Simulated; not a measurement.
This script for a frozen displacement of one atom of SnO, space group P4/nmm with the program through its Python package holds a mistake.

The script, `sno_push.py`:
```python
import warnings

import dft as az
import numpy as np
from pymatgen.core import Lattice, Structure
from pymatgen.io.ase import AseAtomsAdaptor


def main() -> None:
    warnings.simplefilter("ignore", az.DeckWarning)

    pmg_structure = Structure(
        Lattice([[3.7986, 0.0, 0.0], [0.0, 3.7986, 0.0], [0.0, 0.0, 4.8408]]),
        ["Sn", "Sn", "O", "O"],
        [
            [0.5, 0.0, 0.2369],
            [0.0, 0.5, 0.7631],
            [0.0, 0.0, 0.0],
            [0.5, 0.5, 0.0],
        ],
    )
    xtal = az.Crystal.from_ase(AseAtomsAdaptor.get_atoms(pmg_structure))

    inverse = np.linalg.inv(np.array(xtal.lattice.vectors))
    home = np.array(xtal.sites[1].position)
    values = np.linspace(-0.2, 0.2, 5)
    energies, pulls = [], []
    for shift in values:
        moved = xtal.move(1, to=home + shift * inverse[2])
        job = (
            moved.calculation()
            .functional("pbesol")
            .pseudopotentials("paw")
            .basis(38 * az.Ry)
            .kpoints(6, 6, 4)
            .occupations("fixed")
            .forces()
        )
        report = job.run(threads=1, pin="off").report
        energies.append(report["free_energy_ev"])
        pulls.append(report["forces_ev_ang"][1][2])

    print("shift (A)   dE (eV)   force along z (eV/A)")
    for shift, e, f in zip(values, energies, pulls):
        print(f"{shift:8.3f} {e - energies[2]:10.5f} {f:12.4f}")
    print(f"stiffness from energies {2 * np.polyfit(values, energies, 2)[0]:.3f}, from forces {-np.polyfit(values, pulls, 1)[0]:.3f} eV/A^2")


if __name__ == "__main__":
    main()
```

```console
$ python sno_push.py
RunWarning: iter 1: σ=0 fill of 20 bands saw a band overlap (occupied 10.0209 eV > unoccupied 9.2806 eV) — on an unconverged iterate often a transient of an unconverged empty band; one that stands at the close is told there (band_overlap_at_count); if the run [...]
RunWarning: the bands overlap at the fill by count (20 filled at each k-point of a channel): the highest filled level, 9.915876 eV at k-index 0, stands 0.6534 eV over the lowest empty one, 9.262450 eV at k-index 27, so that a fill of the lowest levels lies [...]
shift (A)   dE (eV)   force along z (eV/A)
  -0.200    0.20387       2.0985
  -0.100    0.04466       1.0514
   0.000    0.00000      -0.1875
   0.100    0.08717      -1.5762
   0.200    0.31805      -3.0486
stiffness from energies 13.029, from forces 12.922 eV/A^2
```
(Warnings from the package without file and line, shortened, repeats left out.)

The script ran to its end, but the result can't be trusted. Why?

The fault: fixed occupations, though the bands overlap at this level of theory. Mended:

```diff
--- before
+++ after
@@ -35,3 +35,3 @@
             .kpoints(6, 6, 4)
-            .occupations("fixed")
+            .occupations("fermi_dirac", width=0.1)
             .forces()
```

With that change:

```console
$ python sno_push.py
shift (A)   dE (eV)   force along z (eV/A)
  -0.200    0.18983       2.0161
  -0.100    0.03850       0.9776
   0.000    0.00000      -0.2333
   0.100    0.09016      -1.5932
   0.200    0.32205      -3.0539
stiffness from energies 12.787, from forces 12.711 eV/A^2
```

What to keep in mind:
- The structure is a deposited one; some such entries were measured under pressure or heat, so a shift against it needn't be the functional's error alone.
- All periodic images of the atom move with it, so the curvature is one diagonal element of the zone-centre force constants and no normal mode; a positive value doesn't exclude soft modes in which several atoms move.
- Hardware and time: 26 s on 1 thread of Arm Neoverse V1, on a shared host, peak memory 0.48 GiB.
